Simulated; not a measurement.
# Turning moments in BeCo (Pm-3m)

```
Be Co
1.0
     2.60600    0.00000    0.00000
     0.00000    2.60600    0.00000
     0.00000    0.00000    5.21200
Be Co
2 2
Direct
  0.00000 0.00000 0.00000
  0.00000 0.00000 0.50000
  0.50000 0.50000 0.25000
  0.50000 0.50000 0.75000
```

The source of the geometry is a structure as deposited in COD, repeated to hold the magnetic orders; atoms and cell stay fixed.

The runs share PBE, 11×11×6 k mesh, Fermi–Dirac smearing of 0.05 eV. PAW means the program on its default frozen-core files; LAPW is all-electron LAPW. Site moments are integrated in spheres about the atoms, whose radii differ between the methods. Start moments of the first PAW run (μB): Co3 0.4, Co4 0.4.

The runs use spinors without spin–orbit coupling. In the held states a penalty keeps the direction of every atom that starts with a moment, the untilted ones along z, with sizes free, and the energy is taken at the target. Energies count from the run that starts parallel.

| state | ΔF PAW (meV/atom) | ΔF LAPW (meV/atom) | largest moment, PAW (μB) | size of M, PAW (μB/cell) | directions kept |
| --- | --- | --- | --- | --- | --- |
| parallel moments on spinors | 0.0 | 0.0 | 0.43 | 0.80 | yes |
| Co4 tilted by 45° from z and held | +1.0 | +1.0 | 0.40 | 0.71 | yes |
| Co4 tilted by 90° from z and held | +3.0 | – | 0.32 | 0.43 | yes |
| Co4 tilted by 135° from z and held | +4.1 | – | 0.19 | 0.16 | yes |
| start Co3↑ Co4↓ on spinors | +4.2 | +4.3 | 0.13 | 0.00 | yes |

Problem. Fit ΔF(θ) = A(1 − cos θ) + B sin²θ to the PAW points, the reversed state at 180° included. How well does a Heisenberg model do?

Solution. A = +2.1 and B = +0.9 meV/atom, with a worst miss of 0.1 meV/atom. B isn't small beside A, so the turn needs more than bilinear exchange between fixed moments (biquadratic terms or changing moment sizes).

For the state «Co4 tilted by 135° from z and held», by PAW: Site moments (μB): Be1 (0.00, 0.00, 0.00); Be2 (0.00, 0.00, 0.00); Co3 (0.01, 0.00, 0.19); Co4 (0.14, 0.00, -0.13). Cell moment 0.16 μB.

The runs typed with the search for lower states off end where their start leads. These are results for the start and cell typed. The real compound can order otherwise, in a larger cell, or not at all, since semilocal functionals at zero temperature often overstate magnetism.

Run times: 8 timed runs behind this (inputs of 4 atoms) took 23 s to 5.4 min of wall time each (median 37 s), on 2 threads of Arm Neoverse V2. Launch command: `dft run input.yaml --threads 2 --pin off --max-ram 6144MiB --backend cpu --events-out ev --progress --plain --runs-dir out`. The hosts were shared, so the times are rough. The program was a development build.
